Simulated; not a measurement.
Single points with PBE, PAW, spin-restricted, at the geometries given.

**Question.** Rank them by formation energy per atom at these unrelaxed geometries, against the elements' usual phases, most negative first.
A.
LiTiS2 (420 eV, 11×11×6 mesh on the cell that ran, as a rule the primitive one, fermi-dirac 0.1 eV)
```cif
data_structure
_symmetry_space_group_name_H-M 'P-3m1'
_symmetry_Int_Tables_number 164
_cell_length_a 3.4256
_cell_length_b 3.4256
_cell_length_c 5.7285
_cell_angle_alpha 90.000
_cell_angle_beta 90.000
_cell_angle_gamma 120.000
_cell_volume 58.22
loop_
_atom_site_label
_atom_site_type_symbol
_atom_site_symmetry_multiplicity
_atom_site_Wyckoff_symbol
_atom_site_fract_x
_atom_site_fract_y
_atom_site_fract_z
_atom_site_occupancy
Ti1 Ti 1 a 0.00000 0.00000 0.00000 1
S1 S 2 d 0.33333 0.66667 0.25000 1
Li1 Li 1 b 0.00000 0.00000 0.50000 1
```
B.
LaAs (420 eV, 10×10×10 mesh on the cell that ran, as a rule the primitive one, fermi-dirac 0.1238 eV)
Space group Fm-3m (No. 225). a = 6.085 Å, b = 6.085 Å, c = 6.085 Å, α = 90.00°, β = 90.00°, γ = 90.00°
| atom | site | symmetry | x | y | z |
| --- | --- | --- | --- | --- | --- |
| La | 4a | m-3m | 0.0000 | 0.0000 | 0.0000 |
| As | 4b | m-3m | 0.5000 | 0.0000 | 0.0000 |
C.
LaBi3 (420 eV, 7×7×7 mesh on the cell that ran, as a rule the primitive one, fermi-dirac 0.1 eV)
```cif
data_structure
_symmetry_space_group_name_H-M 'Pm-3m'
_symmetry_Int_Tables_number 221
_cell_length_a 5.0005
_cell_length_b 5.0005
_cell_length_c 5.0005
_cell_angle_alpha 90.000
_cell_angle_beta 90.000
_cell_angle_gamma 90.000
_cell_volume 125.04
loop_
_atom_site_label
_atom_site_type_symbol
_atom_site_symmetry_multiplicity
_atom_site_Wyckoff_symbol
_atom_site_fract_x
_atom_site_fract_y
_atom_site_fract_z
_atom_site_occupancy
Bi1 Bi 3 c 0.00000 0.50000 0.50000 1
La1 La 1 a 0.00000 0.00000 0.00000 1
```

**Answer.** B (-1.55 eV), A (-1.41 eV), C (-0.57 eV).

Origins: LaAs, a known structure type with other elements, at an estimated volume; LiTiS2, a database entry at a rescaled volume; LaBi3, a known structure type with other elements, at an estimated volume. Caveats for one or more cells: many states at the Fermi level without spin polarisation, so a magnetic state may lie lower.

Time and hardware: 3 timed runs behind this (inputs of 2 to 4 atoms) took 8.3 to 31 s of wall time each, on one thread (processor not recorded). The program was a development build.
